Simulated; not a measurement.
# TaAu: notebook

The runs below take TaAu through relaxation of the atoms, with LDA, PBE, PBEsol, RPBE.

Program: an electronic-structure code. These are calculated values, not measurements. Logs are shortened: lines on timing, memory, paths and dates and some standing lists are left out, and cuts for length are marked.

### Step 1. The cell of the first run

The cell holds a slab with vacuum, 6 atoms: a = 2.914 Å, b = 2.914 Å, c = 25.247 Å, α = 90.00°, β = 90.00°, γ = 90.00°.

### Step 2. Relaxation of the atoms, LDA (the (0 0 1) slab of TaAu, cut from the database cell, not relaxed)

input.yaml reads:

```yaml
crystal:
  lattice:
    - [2.91364294, 0.0, 0.0]
    - [0.0, 2.91364294, 0.0]
    - [0.0, 0.0, 25.2466412]
  atoms:
    - { symbol: Ta, position: [0.5, 0.5, 0.2970692196] }
    - { symbol: Au, position: [0.0, 0.0, 0.3782415318] }
    - { symbol: Ta, position: [0.5, 0.5, 0.4594138439] }
    - { symbol: Au, position: [0.0, 0.0, 0.5405861561] }
    - { symbol: Ta, position: [0.5, 0.5, 0.6217584682] }
    - { symbol: Au, position: [0.0, 0.0, 0.7029307804] }
hamiltonian:
  xc: lda
  pseudopotentials: { kind: paw }
kpoints:
  mp_grid: { grid: [9, 9, 1] }
scf:
  occupations: { method: fermi_dirac, width: 0.05 }
output:
  forces: true
  eigenvalues: true
  write_density: true
  write_potential: true
  elf: true
  volumetric_format: npy
relax:
  f_tol: 0.02
  max_steps: 40
  constraints: [{ sites: [0, 1, 2] }]
efield:
  axis: 3
  dipole_correction: true
  ramp_width: 0.04
```

Potentials or basis: built-in PAW.

Started as:

```console
$ dft run input.yaml --threads 4 --pin off --max-ram 11264MiB --backend cpu --events-out ev --progress --plain --runs-dir out
```

Log:

```text
Warning: RAYON_NUM_THREADS=4 ignored (pool sized by the plan → 4); use --threads N
Engine: dft, x86_64-unknown-linux-gnu
Pseudopotentials: kind: paw
Pseudopotential: Ta, paw, valence charge 13, recommended cutoff 420 eV (normal), Ta.paw
Pseudopotential: Au, paw, valence charge 19, recommended cutoff 420 eV (normal), Au.paw
Functional definition: SPW92
  exchange = slater_x
  correlation = pw_c
Crystal: 6 atoms, lattice volume = 214.327 Å³
Basis set: ecut = 420 eV, 4153 PW (Γ)
Bands: 58, of which v1, the nominal top of the filled ones, is band 48 counted from 1 (47 counted from 0)
Symmetry: 8 space group operations
Space group: P4mm (ITA 99), of the structure as read, at distance tolerance 6.0e-5 Å
k-points: 15 of 81
Non-local potential: Ta, projectors of the file, l = 0: 3, l = 1: 2, l = 2: 2, l = 3: 1
Non-local potential: Au, projectors of the file, l = 0: 3, l = 1: 2, l = 2: 2, l = 3: 1
PAW form: soft (Blöchl's): semilocal exchange-correlation on the pseudo side does not see the compensation charge
PAW frozen core: Ta, regenerated for the run's functional, and the local potential with it (the file was generated under x = pbe(κ = 0.804, μ = 0.2195149727645171), c = pbe(β = 0.06672455060314922))
PAW frozen core: Au, regenerated for the run's functional, and the local potential with it (the file was generated under x = pbe(κ = 0.804, μ = 0.2195149727645171), c = pbe(β = 0.06672455060314922))
PAW one-centre angular grid: Ta, 590 points (default); XC on 64 Gauss nodes
PAW one-centre angular grid: Au, 590 points (default); XC on 64 Gauss nodes
Initial density: superposition of atomic densities (neutral atoms: chi_scale 0, normalization atom), corrected by the library's trained network
Initial wavefunctions: pseudopotential atomic-orbital guess
Functional: x = slater, c = lda
SCF iter   1: F=—  HF=-67640.392179 eV  |F-HF|=—  |Δ(HF+E_count)|=         —  Δρ=8.93e-3  dr2=3.68e0  ethr=1.77e-3  p=0.026 e·Å  D=2.16e-2 V/Å  ΔV_dip=-0.54 eV  dr2_dipole=2.57e0  V_vac-E_F(+/−)=4.63/5.18 eV  ⟨swp⟩=8.0  Hψ=3694  notcnv=0  defer=2
[... 71 lines left out ...]
  E_band       = -2216.703816
  E_kinetic    = 2908.582110
  E_local      = -123794.260807  (includes V_loc(G=0)·N_el)
  E_nonlocal   = 294.438520
  E_hartree    = 60629.648206
  E_xc         = -1330.455166
  E_vxc        = -1437.151302  (∫ρ·V_xc dr)
  E_paw        = -52710.962805  (= ΣΔE_a)
  E_vpaw       = -1447.516089  (= ΣTr[D̂ρ^β])
  E_aug_tail   = 0.004285  (compensation charges beyond the density's cutoff)
  E_efield     = 0.000091  (sawtooth field / dipole correction)
  E_vefield    = -0.123378  (∫n·V_field dr)
  E_ewald      = 46360.225089
  E_core_change = 2.344861  (= ΣΔE_core)
  E_smearing   = -0.044818  (= −TS)
  E_closure    = -0.000000  (closes the sum)
  Σ components = -67640.480434   (vs F -67640.480434, Δ=0.00e0)
--- Forces (eV/Å), atoms counted from 1 ---
  atom   1  Ta     0.00000000     0.00000000     0.54434808
  atom   2  Au    -0.00000000     0.00000000    -0.04585862
  atom   3  Ta    -0.00000000    -0.00000000    -0.51074770
  atom   4  Au    -0.00000000     0.00000000    -0.00159924
  atom   5  Ta     0.00000000     0.00000000     0.01256544
  atom   6  Au     0.00000000     0.00000000     0.00121077
  max |Σ_I F_I| component: 8.13e-5 eV/Å
--- Band table (eV; the first three rows and the last of 15) ---
  k-point 0: bands = ["-99.4055", "-99.2921", "-98.8621", "-60.9215", "-60.9038", "-60.8767", "-50.7494", "-50.6259", "-50.6259", "-50.6240", "-50.5098", "-50.5098", "-50.1823", "-50.1134", "-50.1134", "-27.6215", "-27.5847", "-27.5631", "-26.9886", "-26.9886", "-26.9681", "-26.9681", "-26.9489", "-26.9489", "-2.4160", "-1.5192", "-0.4814", "0.2655", "0.3565", "0.6186", "0.7109", "0.9288", "1.1711", "2.5362", "2.5362", "2.7989", "2.7989", "3.2344", "3.2611", "3.2611", "3.5447", "3.7164", "4.0789", "4.8222", "5.0336", "5.3247", "5.5626", "6.2705", "7.0248", "7.8671", "8.4963", "9.0003", "9.2477", "9.2477", "9.9484", "9.9484", "10.5944", "10.5944"]
  k-point 1: bands = ["-99.4051", "-99.2918", "-98.8617", "-60.9169", "-60.8991", "-60.8719", "-50.7484", "-50.6380", "-50.6249", "-50.6230", "-50.5218", "-50.5088", "-50.1814", "-50.1255", "-50.1124", "-27.6117", "-27.5764", "-27.5542", "-27.0727", "-27.0511", "-27.0298", "-26.9814", "-26.9611", "-26.9421", "-2.1162", "-1.2577", "-0.2675", "0.4042", "0.5539", "0.7369", "0.8777", "1.0936", "1.3016", "2.3728", "2.5677", "2.6135", "2.8032", "2.9720", "3.2316", "3.4061", "3.4099", "3.5507", "3.9237", "4.9168", "5.3744", "5.6018", "5.7487", "6.3560", "7.1436", "7.7911", "7.9250", "8.4873", "9.4324", "9.4417", "9.9974", "10.4088", "10.5332", "11.2210"]
  k-point 2: bands = ["-99.4041", "-99.2908", "-98.8607", "-60.9053", "-60.8873", "-60.8600", "-50.7459", "-50.6686", "-50.6225", "-50.6204", "-50.5523", "-50.5064", "-50.1790", "-50.1561", "-50.1100", "-27.5870", "-27.5555", "-27.5312", "-27.2813", "-27.2566", "-27.2303", "-26.9632", "-26.9433", "-26.9250", "-1.3088", "-0.6351", "0.0841", "0.6583", "0.8783", "1.1494", "1.2073", "1.5433", "1.8431", "2.0476", "2.5184", "2.6239", "2.6268", "2.8043", "2.9688", "3.1754", "3.2992", "3.5721", "3.8768", "5.0385", "5.8653", "6.0526", "6.2059", "6.6580", "7.0895", "7.4310", "7.7198", "8.5109", "9.7954", "9.8117", "9.9389", "10.3383", "10.4292", "10.7426"]
  k-point 14: bands = ["-99.3990", "-99.2857", "-98.8556", "-60.8463", "-60.8271", "-60.7988", "-50.7320", "-50.7168", "-50.7168", "-50.6067", "-50.6002", "-50.6001", "-50.2045", "-50.2044", "-50.1655", "-27.5720", "-27.5702", "-27.5437", "-27.5418", "-27.5129", "-27.5111", "-27.4731", "-27.4488", "-27.4171", "0.0149", "0.4703", "0.6969", "0.7200", "0.7498", "1.0594", "1.1766", "1.1885", "1.5775", "1.7535", "1.7611", "2.7406", "4.1713", "4.3942", "4.4171", "4.8117", "4.8754", "5.4421", "5.6818", "5.7583", "6.2431", "6.7115", "7.7857", "8.3731", "8.9056", "9.2595", "9.6615", "9.7381", "10.1460", "11.1893", "11.3946", "11.7315", "12.4068", "12.6090"]
--- Relaxed structure (5 steps of the walk, 5 accepted, 0 SCFs on fresh bases) ---
  F+E_penalty+E_count = -67640.48043414 eV   max|allowed force component| = 1.257e-2 eV/Å
  atoms:
    - { symbol: Ta, position: [0.49999999999999994, 0.49999999999999994, 0.29706921960000005] }
    - { symbol: Au, position: [0.0, 0.0, 0.37824153180000003] }
    - { symbol: Ta, position: [0.49999999999999994, 0.49999999999999994, 0.45941384390000006] }
    - { symbol: Au, position: [-4.4103690190759615e-18, 1.586409852447248e-33, 0.5379664089822892] }
    - { symbol: Ta, position: [0.49999999999999994, 0.49999999999999994, 0.6174021315088384] }
    - { symbol: Au, position: [-2.0299738880974433e-17, 1.586409852447248e-33, 0.6908727911039345] }
```

rho_z.tsv:

```text
# z_ang	rho[e/angstrom^3]
# format = dft-planar-average/11
# lattice	2.913642940	0.000000000	0.000000000
# lattice	0.000000000	2.913642940	0.000000000
# lattice	0.000000000	0.000000000	25.246641200
# sites	6
# site	73	1.456821470	1.456821470	7.499999999
# site	79	0.000000000	0.000000000	9.549328240
# site	73	1.456821470	1.456821470	11.598656479
# site	79	-0.000000000	0.000000000	13.581844905
# site	73	1.456821470	1.456821470	15.587330090
# site	79	-0.000000000	0.000000000	17.442217472
0.000000	-8.492638e-6
0.140259	8.765060e-6
0.280518	-8.564327e-6
0.420777	8.386611e-6
0.561036	-7.579203e-6
0.701296	7.081399e-6
[... 172 lines left out ...]
24.966123	-7.328126e-6
25.106382	8.104317e-6
```

v_z.tsv:

```text
# z_ang	v_es[eV]	v_tot_of_output_density[eV]	v_field[eV]	v_es_of_output_density[eV]	v_field_of_output_density[eV]
# format = dft-planar-average/11
# xc	lda
# density_cutoff_ev	1680
# datasets	Ta=:simpson_from_first_knot:soft:shift=-2157381	Au=:simpson_from_first_knot:soft:shift=-2212237
# lattice	2.913642940	0.000000000	0.000000000
# lattice	0.000000000	2.913642940	0.000000000
# lattice	0.000000000	0.000000000	25.246641200
# sites	6
# site	73	1.456821470	1.456821470	7.499999999
# site	79	0.000000000	0.000000000	9.549328240
# site	73	1.456821470	1.456821470	11.598656479
# site	79	-0.000000000	0.000000000	13.581844905
# site	73	1.456821470	1.456821470	15.587330090
# site	79	-0.000000000	0.000000000	17.442217472
0.000000	1.232254e1	1.221334e1	1.337823e-16	1.232279e1	1.333447e-16
0.140259	1.232429e1	1.225463e1	4.184040e-2	1.232453e1	4.170355e-2
0.280518	1.232603e1	1.229711e1	8.368080e-2	1.232626e1	8.340710e-2
0.420777	1.232778e1	1.233454e1	1.255212e-1	1.232801e1	1.251107e-1
0.561036	1.232951e1	1.235540e1	1.499281e-1	1.232973e1	1.494377e-1
0.701296	1.233127e1	1.234125e1	1.481848e-1	1.233149e1	1.477001e-1
[... 172 lines left out ...]
24.966123	1.231906e1	1.212730e1	-8.368080e-2	1.231932e1	-8.340710e-2
25.106382	1.232080e1	1.217330e1	-4.184040e-2	1.232105e1	-4.170355e-2
```

It took 19 s on 4 threads of Intel Xeon Platinum 8375C at 2.90GHz (Ice Lake), shared host; peak memory 0.7 GiB.

What came out:

- Free energy: -67640.4804 eV
- Energy gained by relaxing: 25.6 meV/atom
- Ionic steps: 5
- Largest force after relaxing: 0.544 eV/Å
- Band gap on the k mesh: none (metal or under the smearing width)
- Work function of the upper face: 4.87 eV
- Work function of the lower face: 5.18 eV
- Dipole across the slab: 0.015 e·Å

Forces on the atoms (eV/Å):
```
Ta   0.000  0.000  0.544
Au   0.000  0.000 -0.046
Ta   0.000  0.000 -0.511
Au   0.000  0.000 -0.002
Ta   0.000  0.000  0.013
Au   0.000  0.000  0.001
```

Step by step:
```tsv
step	energy change (eV)	largest force (eV/Å)
1	0.0000	1.1906
2	-0.0988	0.9201
3	-0.1493	0.6229
4	-0.1533	0.5444
5	-0.1534	0.5443
```

Final structure:
```
CELL_PARAMETERS angstrom
2.91364 0.00000 0.00000
0.00000 2.91364 0.00000
0.00000 0.00000 25.24664
ATOMIC_POSITIONS crystal
Ta 0.50000 0.50000 0.29707
Au 0.00000 0.00000 0.37824
Ta 0.50000 0.50000 0.45941
Au 0.00000 0.00000 0.53797
Ta 0.50000 0.50000 0.61740
Au 0.00000 0.00000 0.69087
```

Levels at points of the mesh, in eV from the Fermi level:
```
           k point  band 45  band 46  band 47  band 48  band 49  band 50  band 51  band 52
(0.00, 0.00, 0.00)    -2.26    -1.97    -1.74    -1.03    -0.27     0.57     1.20     1.70
```

Caveat: the PAW data sets come from PBE, with cores solved anew for the run's functional, which leaves a small shift of forces and pressure.

### Step 3. Relaxation of the atoms, PBE (the (0 0 1) slab of TaAu, cut from the database cell, not relaxed)

Changes to input.yaml since step 2:

```diff
@@ -13,3 +13,3 @@
 hamiltonian:
-  xc: lda
+  xc: pbe
   pseudopotentials: { kind: paw }
@@ -22,6 +22,2 @@
   eigenvalues: true
-  write_density: true
-  write_potential: true
-  elf: true
-  volumetric_format: npy
 relax:
```

Potentials or basis: built-in PAW.

Started as:

```console
$ dft run input.yaml --threads 4 --pin off --max-ram 11264MiB --backend cpu --events-out ev --progress --plain --runs-dir out
```

It took 13 s on 4 threads of Intel Xeon Platinum 8375C at 2.90GHz (Ice Lake), shared host; peak memory 0.73 GiB.

The run converged. Its results:

- Free energy: -69242.7866 eV
- Energy gained by relaxing: 4.9 meV/atom
- Ionic steps: 3
- Largest force after relaxing: 0.134 eV/Å
- Band gap on the k mesh: none (metal or under the smearing width)
- Work function of the upper face: 4.46 eV
- Work function of the lower face: 4.92 eV
- Dipole across the slab: 0.022 e·Å

Forces on the atoms (eV/Å):
```
Ta   0.000  0.000 -0.117
Au   0.000  0.000 -0.017
Ta   0.000  0.000  0.134
Au   0.000  0.000  0.011
Ta   0.000  0.000 -0.004
Au   0.000  0.000 -0.008
```

The path:
```csv
step,energy change (eV),largest force (eV/Å)
1,0.0000,0.7164
2,-0.0293,0.1315
3,-0.0296,0.1343
```

Final structure:
```xyz
6
Lattice="2.9136 0.0000 0.0000 0.0000 2.9136 0.0000 0.0000 0.0000 25.2466" Properties=species:S:1:pos:R:3 pbc="T T T"
Ta    1.4568    1.4568    7.5000
Au    0.0000    0.0000    9.5493
Ta    1.4568    1.4568   11.5987
Au    0.0000    0.0000   13.6682
Ta    1.4568    1.4568   15.7551
Au    0.0000    0.0000   17.7146
```

Levels at points of the mesh, in eV from the Fermi level:
| k point | band 44 | band 45 | band 46 | band 47 | band 48 | band 49 | band 50 | band 51 | band 52 | band 53 |
| --- | --- | --- | --- | --- | --- | --- | --- | --- | --- | --- |
| (0.00, 0.00, 0.00) | -2.56 | -2.27 | -2.02 | -1.80 | -1.19 | -0.25 | 0.34 | 1.02 | 1.34 | 2.07 |

Spin-orbit coupling is left out, which matters for the levels of Au, Ta.

### Step 4. Relaxation of the atoms, PBEsol (the (0 0 1) slab of TaAu, cut from the database cell, not relaxed)

Changes to input.yaml since step 3:

```diff
@@ -13,3 +13,3 @@
 hamiltonian:
-  xc: pbe
+  xc: pbesol
   pseudopotentials: { kind: paw }
```

Started as:

```console
$ dft run input.yaml --threads 4 --pin off --max-ram 11264MiB --backend cpu --events-out ev --progress --plain --runs-dir out
```

Run time: 17 s. Hardware: 4 threads of Intel Xeon Platinum 8375C at 2.90GHz (Ice Lake), shared host; peak memory 0.72 GiB.

It converged, with:

```
Free energy                     : -68438.7032 eV
Energy gained by relaxing       : 14.0 meV/atom
Ionic steps                     : 5
Largest force after relaxing    : 0.300 eV/Å
Band gap on the k mesh          : none (metal or under the smearing width)
Work function of the upper face : 4.60 eV
Work function of the lower face : 5.02 eV
Dipole across the slab          : 0.020 e·Å
```

Forces in eV/Å, atoms in the order of the input:
```
Ta   0.000  0.000  0.300
Au   0.000  0.000 -0.038
Ta   0.000  0.000 -0.262
Au   0.000  0.000  0.000
Ta   0.000  0.000  0.001
Au   0.000  0.000 -0.001
```

Step by step:
```tsv
step	energy change (eV)	largest force (eV/Å)
1	0.0000	0.9339
2	-0.0252	1.1732
3	-0.0662	0.6181
4	-0.0837	0.3003
5	-0.0838	0.3004
```

Final structure:
```xyz
6
Lattice="2.9136 0.0000 0.0000 0.0000 2.9136 0.0000 0.0000 0.0000 25.2466" Properties=species:S:1:pos:R:3 pbc="T T T"
Ta    1.4568    1.4568    7.5000
Au    0.0000    0.0000    9.5493
Ta    1.4568    1.4568   11.5987
Au    0.0000    0.0000   13.6153
Ta    1.4568    1.4568   15.6501
Au    0.0000    0.0000   17.5436
```

Levels at points of the mesh, in eV from the Fermi level:
```tsv
k point	band 45	band 46	band 47	band 48	band 49	band 50	band 51	band 52
(0.00, 0.00, 0.00)	-2.26	-1.99	-1.76	-1.09	-0.25	0.50	1.11	1.56
```

Caveat: the PAW data sets come from PBE, with cores solved anew for the run's functional, which leaves a small shift of forces and pressure. Spin-orbit coupling is left out, which matters for the levels of Au, Ta.

[end of part 1 of 2]
